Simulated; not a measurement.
# InTe (P1): convergence with xc grid

Aim: find how far xc grid must go before the results for InTe settle, at PBE. This setting moves, with any that are tied to it; all else stays.

Everything below comes from runs of the program. Logs are shortened: lines on timing, memory, paths and dates and some standing lists are left out, and cuts for length are marked.

## 1. The cell of the first run

The typed cell holds 2 atoms: a = 4.356 Å, b = 4.356 Å, c = 4.356 Å, α = 60.00°, β = 60.00°, γ = 60.00°.

The cell isn't the ideal one: atoms moved at random, drawn with an rms of 0.15 Å.

## 2. With xc grid 1

input.yaml reads:

```yaml
crystal:
  lattice:
    - [0.0, 3.08, 3.08]
    - [3.08, 0.0, 3.08]
    - [3.08, 3.08, 0.0]
  atoms:
    - { symbol: Te, position: [0.440422, 0.527647, 0.515951] }
    - { symbol: In, position: [0.003119, -0.014648, 0.007774] }
kpoints:
  mp_grid: { grid: [5, 5, 5] }
scf:
  occupations: { method: fermi_dirac, width: 0.05 }
hamiltonian:
  xc: pbe
  pseudopotentials: { kind: all_electron, lapw: { basis_error: 0.001 } }
output:
  forces: true
  stress: true
  eigenvalues: true
basis:
  xc_grid: 1
```

Potentials or basis: all-electron LAPW, scalar-relativistic.

The run is started by

```
> dft run input.yaml --threads 1 --pin off --max-ram 3072MiB --backend cpu --events-out ev --progress --plain --runs-dir out
```

It took 26 s on 1 thread of Arm Neoverse V2, shared host; peak memory 0.36 GiB.

What came out:

```
Free energy            : -344930.7729 eV
Pressure               : 3.6 GPa
Largest force          : 0.529 eV/Å
Band gap on the k mesh : none (metal or under the smearing width)
```

## 3. With xc grid 2

Changes to input.yaml since step 2:

```diff
@@ -20,2 +20,2 @@
 basis:
-  xc_grid: 1
+  xc_grid: 2
```

Potentials or basis: all-electron LAPW, scalar-relativistic.

The run is started by

```
> dft run input.yaml --threads 1 --pin off --max-ram 3072MiB --backend cpu --events-out ev --progress --plain --runs-dir out
```

Wall time 26 s (1 thread of Arm Neoverse V2, shared host); peak memory 0.36 GiB.

Results:

```
Free energy            : -344930.7729 eV
Pressure               : 3.6 GPa
Largest force          : 0.529 eV/Å
Band gap on the k mesh : none (metal or under the smearing width)
```

## 4. With xc grid 3

Changes to input.yaml since step 3:

```diff
@@ -20,2 +20,2 @@
 basis:
-  xc_grid: 2
+  xc_grid: 3
```

The run is started by

```
> dft run input.yaml --threads 1 --pin off --max-ram 3072MiB --backend cpu --events-out ev --progress --plain --runs-dir out
```

Run time: 26 s. Hardware: 1 thread of Arm Neoverse V2, shared host; peak memory 0.36 GiB.

It converged, with:

```
Free energy            : -344930.7729 eV
Pressure               : 3.6 GPa
Largest force          : 0.529 eV/Å
Band gap on the k mesh : none (metal or under the smearing width)
```

## 5. With xc grid 4

Changes to input.yaml since step 4:

```diff
@@ -20,2 +20,2 @@
 basis:
-  xc_grid: 3
+  xc_grid: 4
```

Potentials or basis: all-electron LAPW, scalar-relativistic.

The run is started by

```
> dft run input.yaml --threads 1 --pin off --max-ram 3072MiB --backend cpu --events-out ev --progress --plain --runs-dir out
```

Output:

```text
Warning: RAYON_NUM_THREADS=1 ignored (pool sized by the plan → 1); use --threads N
LAPW: plane waves up to 7.750 Å⁻¹, error target 1.0e-3 eV per atom; small_component_spin mean_spin; In in spheres of 1.472 Å, 21 of its electrons in bands, Dirac shells []; Te in spheres of 1.445 Å, 24 of its electrons in bands, Dirac shells [] (how accurate: hamiltonian.pseudopotentials.lapw.basis_error, Limitations)
Engine: dft, aarch64-unknown-linux-gnu
Pseudopotentials: kind: all_electron
Pseudopotential: Te, LAPW, valence charge 24, lapw/all_electron/scalar/gaussian/Te, Koelling and Harmon's equation, gaussian nucleus
Pseudopotential: In, LAPW, valence charge 21, lapw/all_electron/scalar/gaussian/In, Koelling and Harmon's equation, gaussian nucleus
Functional definition: PBE
  parameter kappa = 0.804
  parameter beta = 0.06672455060314922
  exchange = pbe_x(kappa = kappa, mu = beta*pi^2/3)
  correlation = pbe_c(beta = beta)
Crystal: 2 atoms, lattice volume = 58.436 Å³
Basis set: ecut = 228.85517987261866 eV, 459 PW (Γ), exchange–correlation at level 4
Bands: 27, of which v1, the nominal top of the filled ones, is band 23 counted from 1 (22 counted from 0)
Symmetry: 1 space group operations
Space group: P1 (ITA 1), of the structure as read, at distance tolerance 3.9e-5 Å
k-points: 63 of 125 (time reversal used)
Non-local potential: Te, projectors of the file, none
Non-local potential: In, projectors of the file, none
Initial density: superposition of atomic densities (chi_scale 0.1, normalization cell, long waves kept (reshape's long-wave potential 0.00 eV rms))
Initial wavefunctions: plane waves of lowest kinetic energy (no species holds an atomic orbital)
Functional: x = pbe(κ = 0.804, μ = 0.2195149727645171), c = pbe(β = 0.06672455060314922)
iter 1 solved again at ethr=4.28e-4 eV; its pass at ethr=1.00e-1 eV (dr2=1.92e-1 eV) is discarded
SCF iter   1: F=—  HF=-344930.828188 eV  |F-HF|=—  |Δ(HF+E_count)|=         —  Δρ=1.34e-2  dr2=1.93e-1  ethr=4.28e-4  ⟨swp⟩=2.9  Hψ=10994  notcnv=0
preconditioner: auto → LDOS  [metal: Δε(μ)=0.009 eV  Ē_g=14.116 eV  σ=0.050 eV  W_gap=0.04  n_scr=14 (ndim 8)  ℏωp=21.2 eV  f_vac=0.020  D(μ)=3.33/eV (n_scr^D=26)  β→1.0]
SCF iter   2: F=—  HF=-344930.795602 eV  |F-HF|=—  |Δ(HF+E_count)|=   3.26e-2  Δρ=7.06e-3  dr2=6.95e-2  ethr=4.28e-4  ⟨swp⟩=2.0  Hψ=5229  notcnv=0
SCF iter   3: F=—  HF=-344930.797145 eV  |F-HF|=—  |Δ(HF+E_count)|=   1.54e-3  Δρ=3.54e-3  dr2=1.77e-2  ethr=1.54e-4  ⟨swp⟩=2.0  Hψ=5221  notcnv=0
SCF iter   4: F=—  HF=-344930.773753 eV  |F-HF|=—  |Δ(HF+E_count)|=   2.34e-2  Δρ=1.88e-3  dr2=4.28e-3  ethr=3.92e-5  ⟨swp⟩=2.0  Hψ=5052  notcnv=0
iter 5 solved again at ethr=7.21e-7 eV; its pass at ethr=9.51e-6 eV (dr2=3.24e-4 eV) is discarded
SCF iter   5: F=—  HF=-344930.773019 eV  |F-HF|=—  |Δ(HF+E_count)|=   7.34e-4  Δρ=5.46e-4  dr2=3.24e-4  ethr=7.21e-7  ⟨swp⟩=2.0  Hψ=8487  notcnv=0
SCF iter   6: F=—  HF=-344930.772938 eV  |F-HF|=—  |Δ(HF+E_count)|=   8.01e-5  Δρ=2.41e-4  dr2=6.12e-5  ethr=7.20e-7  ⟨swp⟩=2.0  Hψ=4967  notcnv=0
SCF iter   7: F=—  HF=-344930.772944 eV  |F-HF|=—  |Δ(HF+E_count)|=   5.61e-6  Δρ=7.59e-5  dr2=5.34e-6  ethr=1.36e-7  ⟨swp⟩=2.9  Hψ=5120  notcnv=0
SCF iter   8: F=—  HF=-344930.772947 eV  |F-HF|=—  |Δ(HF+E_count)|=   2.85e-6  Δρ=2.40e-5  dr2=4.55e-7  ethr=1.19e-8  ⟨swp⟩=3.0  Hψ=5252  notcnv=0
SCF iter   9: F=-344930.772947 eV  HF=-344930.772947 eV  |F-HF|=1.55e-8  |Δ(HF+E_count)|=   9.44e-8  Δρ=8.76e-6  dr2=3.57e-8  ethr=1.01e-9  ⟨swp⟩=3.0  Hψ=5178  notcnv=0
SCF 1 converged in 9 iterations: F = -344930.772947 eV  dr2 = 3.57e-8
SCF converged after 9 iterations
Free energy (F): -344930.772947 eV
Harris-Foulkes:  -344930.772947 eV  (|F-HF|=1.55e-8)
Internal energy: -344930.747563 eV  (E = F + TS)
E sigma→0 (E₀):  -344930.760255 eV
Entropy (-TS):   -0.025384 eV (-12.692 meV/atom)
Fermi energy:    12.500219 eV
--- Per-component energies (eV) ---
  E_band       = -1653.863323
  E_kinetic    = 363245.908752
  E_xc         = -9144.966015
  E_electrostatic = -699031.690300  (all electrons and nuclei)
  E_smearing   = -0.025384  (= −TS)
  E_closure    = 0.000000  (closes the sum)
  E_atoms      = -344924.661949  (free atoms, spherical and without spin; not in F)
  Σ components = -344930.772947   (vs F -344930.772947, Δ=0.00e0)
  Basis errors (estimates in eV, not in F): energy 3.9e-4 per atom: plane waves 3.6e-4 (2.0e-4 summed), levels above the bands 6.8e-55, relativity 4.8e-8, radial functions 2.6e-5, core shells 2.9e-8; eigenvalues (radial functions only) 1.1e-6; not estimated: angular momenta, meshes, grids; target (lapw.basis_error) 1.0e-3; muffin-tin radii In 1.472 Å, Te 1.445 Å
--- Forces (eV/Å), atoms counted from 1 ---
  atom   1  Te    -0.34507941     0.38030392     0.12524770
  atom   2  In     0.34505493    -0.38027649    -0.12524013
  max |Σ_I F_I| component: 2.74e-5 eV/Å
--- Stress (GPa, compression-positive) ---
        4.137286       0.104390       0.027445
        0.104390       4.530947      -0.032169
        0.027445      -0.032169       2.230577
  P = ⅓ Tr σ = 3.6329 GPa (36.329 kbar)
--- Band table (eV; the first three rows and the last of 63) ---
  k-point 0: bands = ["-147.1604", "-103.0727", "-97.2013", "-97.2013", "-97.1959", "-61.5597", "-61.5575", "-61.5548", "-24.5372", "-24.5363", "-24.5332", "-24.5299", "-24.5285", "-2.1775", "-2.1706", "-2.1480", "-2.1460", "-2.1445", "-0.1340", "10.3259", "10.8370", "10.9114", "11.0021", "17.2184", "17.3887", "17.7852", "18.2132"]
  k-point 1: bands = ["-147.1604", "-103.0727", "-97.2013", "-97.2013", "-97.1959", "-61.5597", "-61.5575", "-61.5548", "-24.5369", "-24.5361", "-24.5330", "-24.5298", "-24.5283", "-2.1949", "-2.1798", "-2.1451", "-2.1382", "-2.1373", "0.1958", "7.9115", "10.9153", "10.9620", "12.8149", "15.9839", "16.2362", "16.3998", "18.2618"]
  k-point 2: bands = ["-147.1604", "-103.0727", "-97.2013", "-97.2013", "-97.1959", "-61.5597", "-61.5575", "-61.5549", "-24.5366", "-24.5358", "-24.5327", "-24.5295", "-24.5279", "-2.2213", "-2.1979", "-2.1463", "-2.1218", "-2.1210", "0.9098", "5.8504", "11.0078", "11.0398", "13.6203", "14.7932", "14.8780", "14.9711", "20.1758"]
  k-point 62: bands = ["-147.1604", "-103.0727", "-97.2013", "-97.2013", "-97.1959", "-61.5598", "-61.5575", "-61.5548", "-24.5371", "-24.5363", "-24.5321", "-24.5289", "-24.5278", "-2.2592", "-2.1950", "-2.1426", "-2.1253", "-2.1158", "1.2493", "6.0460", "9.0700", "10.5551", "12.5216", "15.4279", "15.5714", "17.8349", "19.7711"]
```

Wall time 27 s (1 thread of Arm Neoverse V2, shared host); peak memory 0.36 GiB.

Results:

```yaml
Free_energy: -344930.7729 eV
Pressure: 3.6 GPa
Largest_force: 0.529 eV/Å
Band_gap_on_the_k_mesh: none (metal or under the smearing width)
```

## 6. Summary

```
xc grid  energy less the tightest run, at zero smearing (meV/atom)  SCF cycles  CPU time (s)  peak memory (GiB)
      1                                                       0.00           9            26               0.36
      2                                                       0.00           9            26               0.36
      3                                                       0.00           9            26               0.36
      4                                                       0.00           9            27               0.36
```

Against the tightest run, the energy stays within 1 meV/atom from 1 on. The tightest run that finished is the yardstick and may itself not be fully converged.

Caveats: the k mesh is thin for a metal, which can move the energy by tens of meV per atom.
